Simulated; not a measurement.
# A series in volume scale on AgNO3

Results calculated with an electronic-structure code, not measured. Free energy against uniform scaling of the volume at fixed shape and fractions; periodic cell, basis, potentials, k mesh and filling as listed.

The cell before it is scaled or strained (space group R3m, No. 160):
```
CELL_PARAMETERS angstrom
2.59800 1.50000 2.83000
-2.59800 1.50000 2.83000
0.00000 -2.99990 2.83000
ATOMIC_POSITIONS crystal
Ag 0.00000 0.00000 0.00000
N 0.42690 0.42690 0.42690
O 0.55730 0.15710 0.55730
O 0.55730 0.55730 0.15710
O 0.15710 0.55730 0.55730
```

Settings of every row: functional LDA; dispersion none; potentials PAW; wave cutoff 500 eV; density cutoff 2000 eV; k mesh 6x6x6; k shift 0x0x0; occupations fixed; smearing width 0 eV; spin none.

```csv
row,volume scale,V (Å³/atom),energy above lowest point (meV/atom),pressure (GPa)
1,0.88,11.646,156.3,26.71
2,0.92,12.175,?,?
3,0.96,12.705,35.5,10.95
4,1,13.234,9.1,5.2
5,1.04,13.763,0,0.5
6,1.08,14.293,4.9,-3.35
7,1.12,14.822,21.4,-6.49
```

Question: what energy above lowest point and pressure should row 2 give?

Worked fit of energy above lowest point. Take u = (V_r/V)^(2/3) − 1 with V_r = 13.498 Å³ an atom, which is twice the finite (Eulerian) strain; such expansions in the strain, on which the Birch-Murnaghan equation of state is built, carry the rest volume and the bulk modulus. The shown rows have u = 0.10339, 0.04119, 0.01326, -0.01288, -0.03743, -0.06047. Least squares give energy above lowest point = 2.62 + 346.25 × u + 10923 × u² + 1015 × u³ meV/atom; a parabola predicts inner rows, each left out in turn, worse (root mean square 0.17 against 0.053 meV/atom). All shown rows lie on it to the printed digit. Its lowest point lies at u = -0.0159, or V = 13.83 Å³ an atom, and the curvature there gives the bulk modulus at fixed shape and fractions, B = (4/9)(1 + u)² E″(u)/V = 108 GPa. Letting shape and atoms relax would as a rule lower it, by much in layered, chain or molecular crystals. The withheld row has u = 0.07119, so the fit gives 2.62 + 346.25 × (0.07119) + 10923 × (0.07119)² + 1015 × (0.07119)³ = 83.0 meV/atom.

The calculation gave 82.9 meV/atom. The fit lies 0.1 meV/atom (0.064 % of the column's range) above it, one unit of the last digit.

Worked fit of pressure. Take u = (V_r/V)^(2/3) − 1 with V_r = 13.498 Å³ an atom, which is twice the finite (Eulerian) strain; such expansions in the strain, on which the Birch-Murnaghan equation of state is built, carry the rest volume and the bulk modulus. The shown rows have u = 0.10339, 0.04119, 0.01326, -0.01288, -0.03743, -0.06047. Least squares give pressure = 2.735 + 179.549 × u + 468.38 × u² + 366.2 × u³ GPa; a parabola predicts inner rows, each left out in turn, worse (root mean square 0.06 against 0.0025 GPa). All shown rows lie on it to the printed digit. The pressure vanishes at u = -0.0159, or V = 13.83 Å³ an atom, and there the bulk modulus at fixed shape and fractions is B = −V dP/dV = (2/3)(1 + u) dP/du = 108 GPa. Letting shape and atoms relax would as a rule lower it, by much in layered, chain or molecular crystals. The withheld row has u = 0.07119, so the fit gives 2.735 + 179.549 × (0.07119) + 468.38 × (0.07119)² + 366.2 × (0.07119)³ = 18.02 GPa.

The calculation gave 18.01 GPa. The fit lies 0.01 GPa (0.03 % of the column's range) above it, one unit of the last digit.

Cost: 7 timed runs behind this (inputs of 5 atoms) needed 4.4 to 5.4 s of wall time each (median 4.9 s), on one thread of AMD EPYC 7R43 (Zen 3). The hosts were shared, so the times are rough. The program was a development build.
